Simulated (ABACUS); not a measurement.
# TlCl (Pm-3m) in ABACUS: a series of runs

The runs below take TlCl through band structure, equation of state, with PBE.

All numbers are computed with ABACUS 3.10.1; they aren't measurements. Logs are shortened: lines on timing, memory, paths and dates and some standing lists are left out, and cuts for length are marked.

### Step 1. The crystal as given

The structure is cubic, space group Pm-3m (No. 221). The conventional cell has a = 3.834 Å, b = 3.834 Å, c = 3.834 Å, α = 90.00°, β = 90.00°, γ = 90.00°. Tl (site symmetry m-3m) has 8 Cl at 3.32 Å as nearest neighbours. Cl (site symmetry m-3m) is surrounded by 8 Tl at 3.32 Å.

### Step 2. Band structure, PBE

Contents of INPUT:

```
INPUT_PARAMETERS
suffix              TlCl
calculation         nscf
basis_type          lcao
pseudo_dir          ./
orbital_dir         ./
symmetry            -1
dft_functional      pbe
ecutwfc             100.0
pseudo_rcut         10
nspin               1
nbands              20
ks_solver           genelpa
smearing_method     fd
smearing_sigma      0.00367493
scf_thr             1e-07
scf_nmax            100
mixing_type         broyden
mixing_beta         0.7
init_chg            file
out_band            1
```

Contents of STRU:

```
ATOMIC_SPECIES
Tl 204.3800 Tl.upf
Cl 35.4500 Cl.upf

NUMERICAL_ORBITAL
Tl_confined-atom_8au_3s3p3d1f.orb
Cl_confined-atom_7au_3s3p2d1f.orb

LATTICE_CONSTANT
1.8897261246

LATTICE_VECTORS
3.8340000000 0.0000000000 0.0000000000
0.0000000000 3.8340000000 0.0000000000
0.0000000000 0.0000000000 3.8340000000

ATOMIC_POSITIONS
Direct

Tl
0.0
1
0.0000000000 0.0000000000 0.0000000000 1 1 1

Cl
0.0
1
0.5000000000 0.5000000000 0.5000000000 1 1 1
```

Contents of KPT:

```
K_POINTS
8
Line
0.00000000 0.00000000 0.00000000 10 // G
0.00000000 0.50000000 0.00000000 10 // X
0.50000000 0.50000000 0.00000000 10 // M
0.00000000 0.00000000 0.00000000 10 // G
0.50000000 0.50000000 0.50000000 10 // R
0.00000000 0.50000000 0.00000000 1 // X
0.50000000 0.50000000 0.00000000 10 // M
0.50000000 0.50000000 0.50000000 1 // R
```

Potentials or basis: PseudoDojo NC SR 0.4.1 PBE standard, TZDP LCAO (the cutoffs set its grid).

Launch:

```sh
OMP_NUM_THREADS=1 mpirun -np 4 abacus > log
```

running log:

```text
ABACUS v3.10.1

               Atomic-orbital Based Ab-initio Computation at UStc

 ------------------------------------------------------------------------------------

 READING GENERAL INFORMATION
                           global_out_dir = OUT.TlCl/
                           global_in_card = INPUT
                               pseudo_dir = ./
                              orbital_dir = ./
                                    DSIZE = 4
                                    GSIZE = 1

 READING UNITCELL INFORMATION
                                    ntype = 2
                  lattice constant (Bohr) = 1.88973
              lattice constant (Angstrom) = 1

 READING ATOM TYPE 1
                               atom label = Tl
                      L=0, number of zeta = 3
                      L=1, number of zeta = 3
                      L=2, number of zeta = 3
                      L=3, number of zeta = 1
             number of atom for this type = 1

 READING ATOM TYPE 2
                               atom label = Cl
                      L=0, number of zeta = 3
                      L=1, number of zeta = 3
                      L=2, number of zeta = 2
                      L=3, number of zeta = 1
             number of atom for this type = 1

                        TOTAL ATOM NUMBER = 2
DIRECT COORDINATES
    atom                   x                   y                   z     mag                  vx                  vy                  vz
taud_Tl1            0.0000000000        0.0000000000        0.0000000000  0.0000        0.0000000000        0.0000000000        0.0000000000
taud_Cl1            0.5000000000        0.5000000000        0.5000000000  0.0000        0.0000000000        0.0000000000        0.0000000000

                          Volume (Bohr^3) = 380.323
                             Volume (A^3) = 56.358

 Lattice vectors: (Cartesian coordinate: in unit of a_0)
               +3.834                  +0                  +0
                   +0              +3.834                  +0
                   +0                  +0              +3.834
 Reciprocal vectors: (Cartesian coordinate: in unit of 2 pi/a_0)
            +0.260824                  -0                  +0
                   -0           +0.260824                  -0
                   +0                  -0           +0.260824
 The esolver type has been set to : ksdft_lcao

                PAO radial cut off (Bohr) = 10

 Read in pseudopotential file is Tl.upf
                     pseudopotential type = NC
          exchange-correlation functional = PBE
                 nonlocal core correction = 1
                        valence electrons = 13
                                     lmax = 2
                           number of zeta = 3
                     number of projectors = 6
                           L of projector = 0
[... 5 lines left out ...]
                PAO radial cut off (Bohr) = 10

 Read in pseudopotential file is Cl.upf
                     pseudopotential type = NC
          exchange-correlation functional = PBE
                 nonlocal core correction = 1
                        valence electrons = 7
                                     lmax = 2
                           number of zeta = 2
                     number of projectors = 6
                           L of projector = 0
                           L of projector = 0
                           L of projector = 1
                           L of projector = 1
                           L of projector = 2
                           L of projector = 2
     initial pseudo atomic orbital number = 13

 SETUP THE ELECTRONS NUMBER
            electron number of element Tl = 13
      total electron number of element Tl = 13
            electron number of element Cl = 7
      total electron number of element Cl = 7
            AUTOSET number of electrons:  = 20
                           occupied bands = 10
                                   NLOCAL = 63
                                   NBANDS = 20
                                   NBANDS = 20
                                   NLOCAL = 63

%%%%%%%%%%%%%%%%%%%%%%%%%%%%%%%%%%%%%%%%%%%%%%%%%%%%%%%%%%%%%%%%%%%%%%%%%%%%%%%%%%%%%%%%%%%%%%%%%%%%%%%%%%
 Warning: the number of valence electrons in pseudopotential > 3 for Tl: [Xe] 4f14 5d10 6s2 6p1
 Pseudopotentials with additional electrons can yield (more) accurate outcomes, but may be less efficient.
 If you're confident that your chosen pseudopotential is appropriate, you can safely ignore this warning.
%%%%%%%%%%%%%%%%%%%%%%%%%%%%%%%%%%%%%%%%%%%%%%%%%%%%%%%%%%%%%%%%%%%%%%%%%%%%%%%%%%%%%%%%%%%%%%%%%%%%%%%%%%

 SETUP THE PLANE WAVE BASIS
 energy cutoff for charge/potential (unit:Ry) = 400
            fft grid for charge/potential = [ 48, 48, 48 ]
                        fft grid division = [ 4, 4, 4 ]
        big fft grid for charge/potential = [ 12, 12, 12 ]
                                     nbxx = 432
                                     nrxx = 27648

 SETUP PLANE WAVES FOR CHARGE/POTENTIAL
                    number of plane waves = 51435
                         number of sticks = 1669

 PARALLEL PW FOR CHARGE/POTENTIAL
     PROC   COLUMNS(POT)             PW
        1            418          12860
        2            418          12860
        3            416          12858
        4            417          12857
 --------------- sum -------------------
        4           1669          51435
                            number of |g| = 439
                                  max |g| = 36.1235
                                  min |g| = 0.0680293

----------- Double Check Mixing Parameters Begin ------------
mixing_type: broyden
mixing_beta: 0.7
mixing_gg0: 1
mixing_gg0_min: 0.1
mixing_ndim: 8
----------- Double Check Mixing Parameters End ------------

 SETUP K-POINTS
                                    nspin = 1
                                   nkstot = 62
K-POINTS DIRECT COORDINATES
 KPOINTS    DIRECT_X    DIRECT_Y    DIRECT_Z  WEIGHT
       1  0.00000000  0.00000000  0.00000000  1.0000
       2  0.00000000  0.05000000  0.00000000  1.0000
       3  0.00000000  0.10000000  0.00000000  1.0000
       4  0.00000000  0.15000000  0.00000000  1.0000
       5  0.00000000  0.20000000  0.00000000  1.0000
       6  0.00000000  0.25000000  0.00000000  1.0000
[... 22 lines left out ...]
      29  0.10000000  0.10000000  0.00000000  1.0000
      30  0.05000000  0.05000000  0.00000000  1.0000
[... 32 further k points ...]

           k-point number in this process = 62
       minimum distributed K point number = 62

[... K-POINTS CARTESIAN COORDINATES: 62 rows ...]

[... K-POINTS DIRECT COORDINATES: 62 rows ...]

 SETUP PLANE WAVES FOR WAVE FUNCTIONS
     energy cutoff for wavefunc (unit:Ry) = 100
              fft grid for wave functions = [ 48, 48, 48 ]
                    number of plane waves = 8025
                         number of sticks = 489

 PARALLEL PW FOR WAVE FUNCTIONS
     PROC   COLUMNS(POT)             PW
        1            121           2007
        2            124           2006
        3            122           2006
        4            122           2006
 --------------- sum -------------------
        4            489           8025

 SET NONLOCAL PSEUDOPOTENTIAL PROJECTORS
 SET NONLOCAL PSEUDOPOTENTIAL PROJECTORS
 max number of nonlocal projetors among all species is 6

 -------------------------------------------
 NONSELF-CONSISTENT
 -------------------------------------------

 SETUP SEARCHING RADIUS FOR PROGRAM TO SEARCH ADJACENT ATOMS
                  longest orb rcut (Bohr) = 8
   longest nonlocal projector rcut (Bohr) = 2.62
                     search radius (Bohr) = 21.2
              searching radius is (Bohr)) = 21.2
         searching radius unit is (Bohr)) = 1.89
                         PeriodicBoundary = 1
                        Radius(unit:lat0) = 11.2
                                   glayer = [ 4, 4, 4 ]
                             glayer_minus = [ 3, 3, 3 ]

Find the coordinate range of the input atom(unit:lat0).
                                  min_tau = [ -11.5, -11.5, -11.5 ]
                                  max_tau = [ 13.4, 13.4, 13.4 ]
                                BoxNumber = [ 7, 7, 7 ]

 SETUP EXTENDED REAL SPACE GRID FOR GRID INTEGRATION
                          real space grid = [ 48, 48, 48 ]
                 big cell numbers in grid = [ 12, 12, 12 ]
             meshcell numbers in big cell = [ 4, 4, 4 ]
                        extended fft grid = [ 14, 14, 14 ]
                dimension of extened grid = [ 41, 41, 41 ]
                            UnitCellTotal = 125
              Atom number in sub-FFT-grid = 2
    Local orbitals number in sub-FFT-grid = 63
                                ParaV.nnr = 62862
                                 init_chg = file
 try to read charge from file
 Read in the charge density: OUT.TlCl//TlCl-CHARGE-DENSITY.restart

 LCAO ALGORITHM --------------- ION=   1  ELEC=   1--------------------------------
[... levels at 62 k points of this process ...]

 Density error is 0.00000000000
----------------------------------------------------------
     Energy           Rydberg                 eV
----------------------------------------------------------
 E_KohnSham     -154.5406267853      -2102.6330967713
 E_KS(sigma->0) -154.5406267853      -2102.6330967712
 E_Harris       -154.5406267853      -2102.6330967713
 E_band         -2.5317989646        -34.4468921094
 E_one_elec     -29.4257051715       -400.3572580002
 E_Hartree      27.7374673560        377.3876041308
 E_xc           -47.3367170829       -644.0490769420
 E_Ewald        -105.5156718869      -1435.6143659598
 E_entropy(-TS) -0.0000000000        -0.0000000002
 E_descf        0.0000000000         0.0000000000
 E_exx          0.0000000000         0.0000000000
 E_Fermi        0.4752032169         6.4654714580
----------------------------------------------------------

 charge density convergence is achieved
 final etot is -2102.6330968 eV
 EFERMI = 6.4654714580 eV

 STATE ENERGY(eV) AND OCCUPATIONS    NSPIN == 1
 1/62 kpoint (Cartesian) = 0.0000 0.0000 0.0000 (1601 pws)
       1       -8.37049      0.0322581
       2       -4.52407      0.0322581
       3       -4.52407      0.0322581
       4       -4.27761      0.0322581
       5       -4.27761      0.0322581
       6       -4.27761      0.0322581
[... 12 lines left out ...]
      19        19.3504        0.00000
      20        22.3143        0.00000

 2/62 kpoint (Cartesian) = 0.0000 0.013041 0.0000 (1605 pws)
       1       -8.36472      0.0322581
       2       -4.52371      0.0322581
       3       -4.51972      0.0322581
       4       -4.27963      0.0322581
       5       -4.27963      0.0322581
       6       -4.27742      0.0322581
[... 12 lines left out ...]
      19        19.3506        0.00000
      20        21.6827        0.00000

 3/62 kpoint (Cartesian) = 0.0000 0.026082 0.0000 (1615 pws)
       1       -8.34787      0.0322581
       2       -4.52267      0.0322581
       3       -4.50714      0.0322581
       4       -4.28548      0.0322581
       5       -4.28548      0.0322581
       6       -4.27689      0.0322581
[... 12 lines left out ...]
      19        19.3511        0.00000
      20        20.8381        0.00000

 4/62 kpoint (Cartesian) = 0.0000 0.039124 0.0000 (1611 pws)
       1       -8.32134      0.0322581
       2       -4.52105      0.0322581
       3       -4.48771      0.0322581
       4       -4.29456      0.0322581
       5       -4.29456      0.0322581
       6       -4.27606      0.0322581
[... 12 lines left out ...]
      19        19.3518        0.00000
      20        20.0480        0.00000

 5/62 kpoint (Cartesian) = 0.0000 0.052165 0.0000 (1615 pws)
       1       -8.28738      0.0322581
       2       -4.51901      0.0322581
       3       -4.46354      0.0322581
       4       -4.30595      0.0322581
       5       -4.30595      0.0322581
       6       -4.27502      0.0322581
[... 12 lines left out ...]
      19        19.3531        0.00000
      20        19.6092        0.00000

 6/62 kpoint (Cartesian) = 0.0000 0.065206 0.0000 (1615 pws)
       1       -8.24902      0.0322581
       2       -4.51675      0.0322581
       3       -4.43724      0.0322581
       4       -4.31849      0.0322581
       5       -4.31849      0.0322581
       6       -4.27388      0.0322581
[... 12 lines left out ...]
      19        19.4829        0.00000
      20        20.0843        0.00000

[... levels at 56 further k points ...]

 --------------------------------------------
 !FINAL_ETOT_IS -2102.633096771287 eV
 --------------------------------------------

 Output bands in file: OUT.TlCl/BANDS_1.dat
```

Wall time 0.69 s (4 MPI ranks of AMD EPYC 9R45 (Zen 5), shared host); peak memory 0.48 GiB.

Results:

- Band gap along the path: 2.09 eV, direct

Levels at the corners of the path, in eV from the Fermi level:
| point | band 7 | band 8 | band 9 | band 10 | band 11 | band 12 | band 13 | band 14 |
| --- | --- | --- | --- | --- | --- | --- | --- | --- |
| Γ | -5.64 | -2.60 | -2.60 | -2.60 | 6.73 | 6.73 | 6.73 | 6.73 |
| X | -6.53 | -2.17 | -2.17 | -1.08 | 1.01 | 5.48 | 5.48 | 7.72 |
| M | -4.46 | -4.07 | -4.07 | -2.13 | 3.81 | 3.81 | 7.33 | 7.38 |
| Γ | -5.64 | -2.60 | -2.60 | -2.60 | 6.73 | 6.73 | 6.73 | 6.73 |
| R | -3.25 | -3.10 | -3.10 | -3.10 | 1.46 | 1.46 | 1.46 | 11.77 |
| X | -6.53 | -2.17 | -2.17 | -1.08 | 1.01 | 5.48 | 5.48 | 7.72 |
| M | -4.46 | -4.07 | -4.07 | -2.13 | 3.81 | 3.81 | 7.33 | 7.38 |
| R | -3.25 | -3.10 | -3.10 | -3.10 | 1.46 | 1.46 | 1.46 | 11.77 |

Caveat: the atomic orbitals were generated for these runs and aren't a published set; the density is read from an earlier self-consistent run, whose mesh may be coarse; spin-orbit coupling is left out, which moves the levels of the heavy elements; the basis of atomic orbitals isn't converged, which shifts pressures, moduli and gaps.

[end of part 1 of 2]
